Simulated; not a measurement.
# Property card for K$_{2}$Au$_{3}$

The calculation used DFT PBE, scalar-relativistic, plane waves, PAW.

Plane waves to 420 eV, a k mesh through Γ of 10×10×10 on the computed 5-atom cell and Gaussian smearing (0.10 eV); no spin polarisation.

The structure is relaxed at this level of theory with its symmetry kept. Whether it is the stable form of this composition wasn't checked.

```cif
data_structure
_symmetry_space_group_name_H-M 'Immm'
_symmetry_Int_Tables_number 71
_cell_length_a 4.9631
_cell_length_b 5.5611
_cell_length_c 10.2416
_cell_angle_alpha 90.000
_cell_angle_beta 90.000
_cell_angle_gamma 90.000
_cell_volume 282.67
loop_
_atom_site_label
_atom_site_type_symbol
_atom_site_symmetry_multiplicity
_atom_site_Wyckoff_symbol
_atom_site_fract_x
_atom_site_fract_y
_atom_site_fract_z
_atom_site_occupancy
K1 K 4 j 0.50000 0.00000 0.69422 1
Au1 Au 2 a 0.00000 0.00000 0.00000 1
Au2 Au 4 h 0.50000 0.25367 0.00000 1
```

| Quantity | Value |
| --- | --- |
| Space group | Immm (No. 71) |
| Volume per atom | 28.27 Å³ |
| Formation energy from the elements' standard states (uncorrected) | -0.347 eV/atom |
| Kohn–Sham band gap | none (metal) |
| Density of states at the Fermi level | 1.07 states/eV per cell |
| Löwdin character within 0.5 eV of the Fermi level | K 4s 34 %, Au 6s 33 %, Au 5d 13 %, unprojected 19 % |
| Bader charges (e) | K (2 in the cell) 0.75, Au (1 in the cell) -0.50, Au (2 in the cell) -0.50 |

Spin-orbit coupling is left out, which matters for the bands of heavy elements.

Cost: 1 run of about 4.7 core-minutes, on Arm Neoverse V1 (shared hosts).